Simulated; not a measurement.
**Two self-consistent states of MnPtF6**

Aim: solve MnPtF6 (a database entry, slightly rescaled) from each of its saved states, at one geometry and mesh, and see which is lowest and how they differ.

Method: DFT, r2SCAN, with U = 2.3 eV and J = 0.93 eV on Mn d, plane waves, PAW.

## (1) The structure

The structure is trigonal, space group R-3 (No. 148). Conventional cell: a = 5.161 Å, b = 5.161 Å, c = 14.428 Å, α = 90.00°, β = 90.00°, γ = 120.00°. F (site symmetry 1) is surrounded by 1 Pt at 1.92 Å and 1 Mn at 2.08 Å. Pt (site symmetry -3) has 6 F at 1.92 Å as nearest neighbours. Mn (site symmetry -3) is surrounded by 6 F at 2.08 Å.

The coordinates stand in the input below.

The states: A, Mn8 up (collinear spin); B, no atom with a moment over 0.3 μB (no spin polarisation). Each run reads its own saved solution as saved_state.

## (2) Run from state A

input.yaml

```yaml
crystal:
  lattice:
    - [2.58042203, 1.48981097, 4.80934901]
    - [-2.58042203, 1.48981097, 4.80934901]
    - [0.0, -2.97961179, 4.80934901]
  atoms:
    - { symbol: F, position: [0.239, 0.649, 0.872] }
    - { symbol: F, position: [0.872, 0.239, 0.649] }
    - { symbol: F, position: [0.649, 0.872, 0.239] }
    - { symbol: F, position: [0.761, 0.351, 0.128] }
    - { symbol: F, position: [0.128, 0.761, 0.351] }
    - { symbol: F, position: [0.351, 0.128, 0.761] }
    - { symbol: Pt, position: [0.0, 0.0, 0.0] }
    - { symbol: Mn, position: [0.5, 0.5, 0.5] }
kpoints:
  mp_grid: { grid: [4, 4, 4], shift: [0, 0, 0] }
  band_path:
    path:
      - [0.0, 0.0, 0.0]
      - [-0.5, -0.5, -0.5]
      - [-0.5, -0.23063963, -0.76936037]
      - [-0.23063963, 0.23063963, -0.5]
      - [0.0, 0.0, -0.5]
      - [0.0, 0.0, 0.0]
      - [0.0, 0.36531981, -0.36531981]
      - [-0.36531981, 0.0, -0.63468019]
      - [-0.5, 0.0, -0.5]
      - [0.0, 0.0, 0.0]
    npoints: 6
magnetization:
  spin_polarized: true
scf:
  occupations: { method: fermi_dirac }
  lower_state_search: "off"
  max_iter: 200
hamiltonian:
  pseudopotentials: { kind: paw }
  xc: r2scan
  hubbard:
    projectors: all-electron-ortho-atomic
    sites: [{ species: Mn, l: d, u: 2.3, j: 0.93 }]
basis:
  ecutwfc: 500
  fft_grid_basis: typed
output:
  forces: true
  stress: true
  eigenvalues: true
  bader: true
  populations: true
  elf: true
  write_potential: true
  volumetric_format: npy
  dos:
    e_range: [-12, 8]
    de: 0.05
    projected: { site_lists: { F: [F], Mn: [Mn], Pt: [Pt] } }
checkpoint:
  read: saved_state
```

Output, shortened:

```text
Warning: crystal.lattice misses the space group found at crystal.symmetry.tolerance 1.0e-5 in a digit that the deck types, which is why this is a warning: making the lattice exact moves one of its numbers by a whole unit of that number's last typed decimal, or more. The operation that it [...]
Warning: RAYON_NUM_THREADS=1 ignored (pool sized by the plan → 1); use --threads N
F: projections on atomic orbitals take those of the free atom [He] 2s2 2p5, of charge +0.00 (hamiltonian.pseudopotentials.projection_atoms); the dataset's partial waves leave at most 1.6e-8 of an orbital's norm unspanned inside its sphere
Pt: projections on atomic orbitals take those of the free atom [Kr 4d10 4f14] 5s2 5p6 5d9 6s1, of charge +0.00 (hamiltonian.pseudopotentials.projection_atoms); the dataset's partial waves leave at most 9.1e-5 of an orbital's norm unspanned inside its sphere
Mn: projections on atomic orbitals take those of the free atom [Ne] 3s2 3p6 3d5 4s2, of charge +0.00 (hamiltonian.pseudopotentials.projection_atoms); the dataset's partial waves leave at most 9.0e-7 of an orbital's norm unspanned inside its sphere
band count auto-derived: 49 (N_el = 75.0; filled up to band 38; 46 by the electrons, moments and atoms)
[...]
Pseudopotentials: kind: paw
Pseudopotential: F, paw, valence charge 7, recommended cutoff 500 eV (meta_gga), F.paw
Pseudopotential: Pt, paw, valence charge 18, recommended cutoff 500 eV (meta_gga), Pt.paw
Pseudopotential: Mn, paw, valence charge 15, recommended cutoff 500 eV (meta_gga), Mn.paw
Functional definition: r2SCAN
[...]
  site 7 (l=d): U=2.3000  J=0.9300  Tr N=5.1290  E_int=15.725399  E_dc=15.522783  E_U=0.202616
--- Forces (eV/Å), atoms counted from 1 ---
  atom   1  F      0.54461968    -0.03898547    -0.33254088
  atom   2  F     -0.23854754     0.49114704    -0.33254107
  atom   3  F     -0.30607214    -0.45216192    -0.33254074
  atom   4  F     -0.54461968     0.03898547     0.33254088
  atom   5  F      0.23854754    -0.49114704     0.33254107
  atom   6  F      0.30607214     0.45216192     0.33254074
  atom   7  Pt     0.00000000     0.00000000     0.00000000
  atom   8  Mn     0.00000000    -0.00000000     0.00000000
[...]
--- Stress (GPa, compression-positive) ---
        4.129965      -0.000006       0.000000
        0.000006       4.129965      -0.000000
       -0.000000      -0.000000       2.921151
  P = ⅓ Tr σ = 3.7270 GPa (37.270 kbar)
--- Band table (eV; the first three rows and the last of 28) ---
[...]
Occupation matrices written to <dir>
--- Löwdin populations: 8 sites ---
  site symbol       q [e]    m [muB]
     0      F      7.5315     0.0290
     1      F      7.5315     0.0290
     2      F      7.5315     0.0290
     3      F      7.5315     0.0290
     4      F      7.5315     0.0290
     5      F      7.5315     0.0290
     6     Pt     16.0466     0.1124
     7     Mn     13.4598     4.6846
  spilling = 0.004062 (of n_electrons = 75.000000)
--- Bader charges: 8 sites ---
  site symbol  charge [e]  shift [e]    m [muB]
     0      F     -0.6392     0.0021     0.0455
     1      F     -0.6392     0.0021     0.0455
     2      F     -0.6392     0.0021     0.0455
     3      F     -0.6392     0.0021     0.0455
     4      F     -0.6392     0.0021     0.0455
     5      F     -0.6392     0.0021     0.0455
     6     Pt      2.0867     0.0110     0.1230
     7     Mn      1.7483     0.0015     4.6042
  estimated error of the sums over rays = 3.6e-4 e
```

Run time: 98 s. Hardware: 1 thread, shared host; peak memory 1.1 GiB.

## (3) State A: levels and charges

States per cell by energy window, from dos.tsv and pdos.tsv (tetrahedra; eV from the Fermi level):

```
 from    to  total    up  down    F p  Mn d  Pt d
-10.0  -9.0   0.94  0.84  0.10   0.58  0.02  0.28
 -9.0  -8.0   5.06  2.16  2.90   3.53  0.13  1.00
 -8.0  -7.0   6.46  3.51  2.96   4.05  0.15  2.20
 -7.0  -6.0   5.54  2.50  3.04   4.98  0.22  0.22
 -6.0  -5.0   7.11  4.17  2.95   6.47  0.48  0.09
 -5.0  -4.0  10.88  4.81  6.05  10.60  0.15  0.06
 -4.0  -3.0   0.49  0.49  0.00   0.07  0.31  0.11
 -3.0  -2.0   6.89  4.52  2.37   2.06  2.33  2.38
 -2.0  -1.0   3.62  2.99  0.63   1.22  1.32  1.00
 -1.0   0.0   0.00  0.00  0.00   0.00  0.00  0.00
  0.0   1.0   0.00  0.00  0.00   0.00  0.00  0.00
  1.0   2.0   3.94  1.94  2.00   1.36  0.16  2.15
  2.0   3.0   0.06  0.06  0.00   0.03  0.00  0.03
  3.0   4.0   0.00  0.00  0.00   0.00  0.00  0.00
  4.0   5.0   3.16  0.12  3.04   0.10  2.87  0.01
```

On the mesh the valence top lies at -1.14 eV and the conduction bottom at 1.03 eV on this scale.

Gathered by element (positive charge: electrons given up): Löwdin charges also hold the electrons that the projection spills.

```
element  atoms  Bader charge (e)  Bader volume (Å³)  Löwdin charge (e)  Bader moment, size (μB)
      F      6             -0.64               14.7              -0.53                     0.05
     Pt      1             +2.09               12.0              +1.95                     0.12
     Mn      1             +1.75                9.5              +1.54                     4.60
```

Löwdin charges rest on a small set of atomic orbitals that misses 0.4 % of the electrons, so they need not add up to the cell's charge and can differ from Bader's even in sign.

Eigenvalues of the corrected shells' occupation matrices:

```
atom  shell  spin               eigenvalues
 Mn8      d    up  0.96 0.96 1.00 1.00 1.00
 Mn8      d  down  0.03 0.03 0.03 0.07 0.07
```

The main site moments: Mn8 up.

## (4) State B: the run

input.yaml, as its differences from that of step 2:

```diff
@@ -16,17 +16,4 @@
   mp_grid: { grid: [4, 4, 4], shift: [0, 0, 0] }
-  band_path:
-    path:
-      - [0.0, 0.0, 0.0]
-      - [-0.5, -0.5, -0.5]
-      - [-0.5, -0.23063963, -0.76936037]
-      - [-0.23063963, 0.23063963, -0.5]
-      - [0.0, 0.0, -0.5]
-      - [0.0, 0.0, 0.0]
-      - [0.0, 0.36531981, -0.36531981]
-      - [-0.36531981, 0.0, -0.63468019]
-      - [-0.5, 0.0, -0.5]
-      - [0.0, 0.0, 0.0]
-    npoints: 6
 magnetization:
-  spin_polarized: true
+  spin_polarized: false
 scf:
```

Output, shortened:

```text
Warning: crystal.lattice misses the space group found at crystal.symmetry.tolerance 1.0e-5 in a digit that the deck types, which is why this is a warning: making the lattice exact moves one of its numbers by a whole unit of that number's last typed decimal, or more. The operation that it [...]
Warning: RAYON_NUM_THREADS=1 ignored (pool sized by the plan → 1); use --threads N
F: projections on atomic orbitals take those of the free atom [He] 2s2 2p5, of charge +0.00 (hamiltonian.pseudopotentials.projection_atoms); the dataset's partial waves leave at most 1.6e-8 of an orbital's norm unspanned inside its sphere
Pt: projections on atomic orbitals take those of the free atom [Kr 4d10 4f14] 5s2 5p6 5d9 6s1, of charge +0.00 (hamiltonian.pseudopotentials.projection_atoms); the dataset's partial waves leave at most 9.1e-5 of an orbital's norm unspanned inside its sphere
[...]
  atom   6  F      0.25991847     1.20624191     0.91294777
  atom   7  Pt     0.00000000     0.00000000     0.00000000
  atom   8  Mn     0.00000000    -0.00000000     0.00000000
[...]
--- Stress (GPa, compression-positive) ---
       -0.808157       0.000202      -0.000000
       -0.000202      -0.808157      -0.000001
        0.000000      -0.000001      -4.214911
  P = ⅓ Tr σ = -1.9437 GPa (-19.437 kbar)
--- Band table (eV; the first three rows and the last of 14) ---
[...]
Occupation matrices written to <dir>
--- Löwdin populations: 8 sites ---
  site symbol       q [e]
     0      F      7.4971
     1      F      7.4971
     2      F      7.4971
     3      F      7.4971
     4      F      7.4971
     5      F      7.4971
     6     Pt     16.0503
     7     Mn     13.6859
  spilling = 0.003748 (of n_electrons = 75.000000)
--- Bader charges: 8 sites ---
  site symbol  charge [e]  shift [e]
     0      F     -0.6186     0.0023
     1      F     -0.6186     0.0023
     2      F     -0.6186     0.0023
     3      F     -0.6186     0.0023
     4      F     -0.6186     0.0023
     5      F     -0.6186     0.0023
     6     Pt      2.0868     0.0110
     7     Mn      1.6250     0.0027
  estimated error of the sums over rays = 1.6e-4 e
```

Run time: 80 s. Hardware: 1 thread, shared host; peak memory 0.96 GiB.

## (5) What state B looks like

Counts of states in windows (eV from the Fermi level; tetrahedra), total and projected:

```
from    to  total   F p  Mn d  Pt d
-8.0  -7.0   6.88  4.37  0.08  2.34
-7.0  -6.0   5.12  4.75  0.16  0.10
-6.0  -5.0   9.33  8.89  0.27  0.09
-5.0  -4.0   8.68  8.53  0.09  0.04
-4.0  -3.0   0.00  0.00  0.00  0.00
-3.0  -2.0   5.99  2.37  0.21  3.33
-2.0  -1.0   0.00  0.00  0.00  0.00
-1.0   0.0   4.10  0.31  3.59  0.15
 0.0   1.0   1.94  0.16  1.73  0.04
 1.0   2.0   3.97  1.11  0.69  1.90
 2.0   3.0   3.26  0.47  2.50  0.19
 3.0   4.0   0.74  0.17  0.47  0.09
 4.0   5.0   0.18  0.01  0.00  0.00
```

By element, from the tables in the log (a charge is positive for electrons lost): Löwdin charges also hold the electrons that the projection spills.

```
element  atoms  Bader charge (e)  Bader volume (Å³)  Löwdin charge (e)
      F      6             -0.62               14.5              -0.50
     Pt      1             +2.09               12.0              +1.95
     Mn      1             +1.62               10.5              +1.31
```

Löwdin charges rest on a small set of atomic orbitals that misses 0.4 % of the electrons, so they need not add up to the cell's charge and can differ from Bader's even in sign.

Eigenvalues of the corrected shells' occupation matrices:

```
atom  shell  spin               eigenvalues
 Mn8      d  each  0.10 0.10 0.54 0.96 0.96
```

## (6) The states side by side

```
state  free energy (meV/atom)  largest site moment (μB)  size of the net moment (μB/cell)  gap (eV)  pressure (GPa)  largest force (eV/Å)  SCF cycles
    A                     0.0                      4.18                              5.00      2.17             3.7                  0.64           9
    B                   569.4                         –                                 –     metal            -1.9                  1.53          16
```

What this shows: State A wins by 569.4 meV per atom over B. They differ in kind: A is gapped, B is a metal. Spin-orbit coupling, left out here, can change that for 5d elements. The atoms are far from rest (forces to 1.5 eV/Å), so order and character hold for this geometry alone. At the same volume their pressures differ by 5.7 GPa, the state with the larger moments having the higher pressure, so it wants the larger volume. Not all runs allow spin: where it is off, the gap in energy is mostly the cost of forbidding moments, not two ends of one search.

Keep in mind: an odd count of electrons without spin polarisation forces a partly filled band; the k mesh is coarse for a cell without a gap.
